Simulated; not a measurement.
# CoNiO2: the effect of functional

CoNiO2:

```
CELL_PARAMETERS angstrom
3.01433 0.00000 0.00000
0.00000 3.01433 0.00000
0.00000 0.00000 4.22229
ATOMIC_POSITIONS crystal
Ni 0.00000 0.00000 0.00000
Co 0.50000 0.50000 0.50000
O 0.00000 0.00000 0.50000
O 0.50000 0.50000 0.00000
```

The cell comes from a database or a generator and needn't be the stable form of this composition.

Alike in all runs:

```yaml
Program: an electronic-structure code
Task: band structure
Potentials_or_basis: all-electron LAPW, scalar-relativistic
Cutoff: 340 eV (chosen from the basis error)
Basis_error_allowed: 0.002 eV/atom
k_mesh: 9 × 9 × 6
Occupations: fermi-dirac, width 0.05 eV
Spin: collinear spin, ferromagnetic start
Starting_moments: "[1.0, 2.0, 0.0, 0.0] μB"
```

```csv
functional,pressure (GPa),moment (μB)
PBEsol,-11.8,4.56
LDA,?,?
r2SCAN,-3.9,5.00
```

Problem. What does the run with functional LDA give?

Solution. Pressure -22.3 GPa; moment 3.62 μB.

Runs at the PBE level aren't shown here.

Wall times with 4 atoms in the input: LDA band structure, 35 s; PBEsol band structure, 38 s; r2SCAN band structure, 8.8 min. They ran on 4 threads of Intel Xeon Platinum 8259CL (Skylake/Cascade Lake). This isn't a like-for-like benchmark. The hosts were shared with other jobs. The program was a development build.
